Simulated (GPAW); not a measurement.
Set up this calculation in GPAW 26.7.0, as an ASE script.

| Item | Value |
| --- | --- |
| Task | relaxation of cell and atoms |
| Functional | BLYP |
| Dispersion | D3(BJ) |
| Potentials or basis | PAW data sets generated in the run's folder for this functional |
| Cutoff | 800 eV |
| Basis | pw |
| k mesh | 10 × 10 × 5 |
| Occupations | fermi-dirac, width 0.05 eV |
| Spin | no spin polarisation |
| Eigensolver | davidson |
| Maxiter | 150 |
| Optimizer | BFGS |
| Fmax | 0.01 eV/Å |
| Max steps | 60 |
| Convergence | density=1e-05 forces=0.0001 |

Mg:

```
CELL_PARAMETERS angstrom
3.20930 0.00000 0.00000
-1.60465 2.77934 0.00000
0.00000 0.00000 5.21030
ATOMIC_POSITIONS crystal
Mg 0.66667 0.33333 0.75000
Mg 0.33333 0.66667 0.25000
```

These files were run (other wordings do the same):

run.py

```python
from ase import Atoms
from ase.calculators.mixing import SumCalculator
from ase.filters import FrechetCellFilter
from ase.io import write
from ase.optimize import BFGS
from dftd3.ase import DFTD3
from gpaw import GPAW, PW, setup_paths

setup_paths.insert(0, '.')

atoms = Atoms(['Mg', 'Mg'],
              cell=[[3.2093, 0.0, 0.0],
                    [-1.60465, 2.7793353284, 0.0],
                    [0.0, 0.0, 5.2103]],
              scaled_positions=[[0.6666666667, 0.3333333333, 0.75],
                                [0.3333333333, 0.6666666667, 0.25]],
              pbc=True)

calc = GPAW(mode=PW(800),
            xc='BLYP',
            kpts={'size': (10, 10, 5), 'gamma': True},
            occupations={'name': 'fermi-dirac', 'width': 0.05},
            nbands=19,
            convergence={'density': 1e-05, 'forces': 0.0001},
            eigensolver='davidson',
            maxiter=150,
            txt='gpaw.txt')
atoms.calc = SumCalculator([calc, DFTD3(method='blyp', damping='d3bj')])
opt = BFGS(FrechetCellFilter(atoms), trajectory='relax.traj', logfile='-')
done = opt.run(fmax=0.01, steps=60)
calc.write('gs.gpw')
write('result.traj', atoms)
print('Converged:', done)
print('Cell:', atoms.cell.cellpar().round(4))
print('Volume:', round(atoms.get_volume(), 4))
print(atoms.get_scaled_positions().round(5))
```

Potentials or basis: PAW data sets generated in the run's folder for this functional, pw.

The run is started by

```console
$ gpaw-setup -f BLYP Mg
$ OMP_NUM_THREADS=1 python run.py
```

It gave:

- Relaxed volume: 20.52 Å³/atom
- Relaxed cell: a = 3.048 Å, b = 3.048 Å, c = 5.100 Å, α = 90.00°, β = 90.00°, γ = 120.00°
- Space group after relaxing (to 0.05 Å): P6_3/mmc (No. 194)
- Energy gained by relaxing: 41.1 meV/atom
- Ionic steps: 8
- Pressure after relaxing: 0.0 GPa
- Band gap on the k mesh: none (metal or under the smearing width)
- Dispersion energy per atom: -0.726 eV

Caveat: the real-space grid changes only in steps as the cell moves; the volume moved by -12 % from the deposited cell, more than functionals usually miss; pairwise dispersion overbinds metals, which lowers pressure and volume.

Run time: 5 min on 1 thread of Arm Neoverse V1, with other jobs on the host, peak memory 0.39 GiB.
